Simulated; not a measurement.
# HfIr3: properties at the relaxed cell

The task here is to estimate one member of a computed series from the others.

Method: DFT PBE, scalar-relativistic, plane waves, PAW.

2 further runs of the same task are left out: 2 set aside as unsound or not needed.

## The starting structure

The structure is cubic, space group Pm-3m (No. 221). The conventional cell has a = 3.968 Å, b = 3.968 Å, c = 3.968 Å, α = 90.00°, β = 90.00°, γ = 90.00°. Hf (site symmetry m-3m) is surrounded by 12 Ir at 2.81 Å. Around Ir (site symmetry 4/mmm) lie 4 Hf at 2.81 Å and 8 Ir at 2.81 Å.

As a file:

```cif
data_structure
_symmetry_space_group_name_H-M 'P 1'
_symmetry_Int_Tables_number 1
_cell_length_a 3.9678
_cell_length_b 3.9678
_cell_length_c 3.9678
_cell_angle_alpha 90.000
_cell_angle_beta 90.000
_cell_angle_gamma 90.000
_cell_volume 62.47
loop_
_atom_site_label
_atom_site_type_symbol
_atom_site_fract_x
_atom_site_fract_y
_atom_site_fract_z
_atom_site_occupancy
Hf1 Hf 0.00000 0.00000 0.00000 1
Ir1 Ir 0.00000 0.50000 0.50000 1
Ir2 Ir 0.50000 0.00000 0.50000 1
Ir3 Ir 0.50000 0.50000 0.00000 1
```

This cell was relaxed beforehand with the same method: volume 15.62 Å³/atom, gap on the mesh none (metal).

The first run:

input.yaml

```yaml
crystal:
  lattice:
    - [3.9677825498, 0.0, 0.0]
    - [0.0, 3.9677825498, 0.0]
    - [0.0, 0.0, 3.9677825498]
  atoms:
    - { symbol: Hf, position: [0.0, 0.0, 0.0] }
    - { symbol: Ir, position: [0.0, 0.5, 0.5] }
    - { symbol: Ir, position: [0.5, 0.0, 0.5] }
    - { symbol: Ir, position: [0.5, 0.5, 0.0] }
basis:
  ecutwfc: 420
kpoints:
  mp_grid: { grid: [10, 10, 10] }
  band_path:
    path:
      - [[0.0, 0.0, 0.0], [0.0, 0.5, 0.0], [0.5, 0.5, 0.0], [0.0, 0.0, 0.0], [0.5, 0.5, 0.5], [0.0, 0.5, 0.0]]
      - [[0.5, 0.5, 0.5], [0.5, 0.5, 0.0]]
    npoints: 14
hamiltonian:
  xc: pbe
scf:
  occupations: { method: gaussian, width: 0.1 }
output:
  forces: true
  stress: true
  eigenvalues: true
  populations: true
  dos: { projected: true, de: 0.02, nscf_kmesh: { grid: [15, 15, 15] } }
  bader: true
```

Steps of the session up to this table: Static run: bands, density of states and charges; Level of theory: r2SCAN; The same geometry with PBE with spin-orbit coupling; Level of theory: LDA.

One of the session's tables, all rows but one given; the rest of the session is left out.

| level | pressure (GPa) |
| --- | --- |
| PBE | 0.0 |
| r2SCAN | -5.6 |
| PBE with spin-orbit coupling | ? |
| LDA | -14.9 |

Q: Estimate the row for PBE with spin-orbit coupling from the others.

**Answer.** pressure (GPa): 0.1. In the column «pressure (GPa)» it is the highest.

All at the geometry relaxed with the first.

Wall-clock times with 4 atoms in the input, where recorded: PBE cell relaxation, 32 s; LDA single point, 42 s; PBE single point, 46 s; r2SCAN single point, 65 s; PBE single point with spin-orbit coupling, 2.7 min. They ran on one thread of Intel Xeon Platinum 8488C (Sapphire Rapids), where recorded. This isn't a like-for-like benchmark. Some hosts were shared with other jobs. The program was a development build.
